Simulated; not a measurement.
A crystal relaxed with r2SCAN has space group P-3m1 (No. 164) and a = 4.193 Å, c = 6.633 Å.

```json
{"atom": "Xx", "site": "1a", "x": "0.0000", "y": "0.0000", "z": "0.0000"}
{"atom": "Cu", "site": "1b", "x": "0.0000", "y": "0.0000", "z": "0.5000"}
{"atom": "Te", "site": "2d", "x": "0.3333", "y": "0.6667", "z": "0.2708"}
```

r2SCAN gives an indirect gap of 0.53 eV, from A to k = (0, -0.495, 0.393); the least direct gap is 1.07 eV at L. With HSE06 the valence top lies at A and the conduction bottom at k = (0, -0.495, 0.393), 1.01 eV higher; the smallest vertical gap, at L, is 1.70 eV. The PBE gap is indirect, 0.27 eV (A to L–M (0.20 of the way from L)), below the direct gap of 0.84 eV at L. Meshes: r2SCAN 12×12×4, HSE06 6×6×4, PBE 12×12×4.

Question: Which element is Xx?
A. La
B. Lu
C. Y
D. Sc

Answer: B. Xx is Lu: LuCuTe2 (P-3m1) from a database structure. Lu has 6 Te at 3.01 Å; Cu has 6 Te at 2.86 Å; Te has 3 Cu at 2.86 Å and 3 Lu at 3.01 Å.

No spin polarisation and no zero-point or thermal motion.

Spin-orbit coupling is left out, which matters wherever the heavy atoms make up the band edges.

Where an edge lies off the special points, it is a point of the mesh or the k point where a search put PBE's edge or least direct gap, reused for the other functionals, whose own edges may lie a little apart; PBE's own value is read along its path and can be a few hundredths of an eV high.

Coordinates of k points refer to the reciprocal vectors of the primitive cell of the runs.

The meshes of the hybrids are coarse, so their gaps aren't converged to the digits shown.

Time and hardware: 7 timed runs behind this (inputs of 4 atoms) took 14 s to 4.5 min of wall time each (median 28 s), on 2 threads of Arm Neoverse V2. Of these: PBE band structure, 17 s; PBE relaxation, 17 s; r2SCAN single point, 28 s; r2SCAN relaxation, 45 s; HSE06 single point, 4.4 min. Each time covers all that its run computed. The hosts were shared, and the program was a development build.
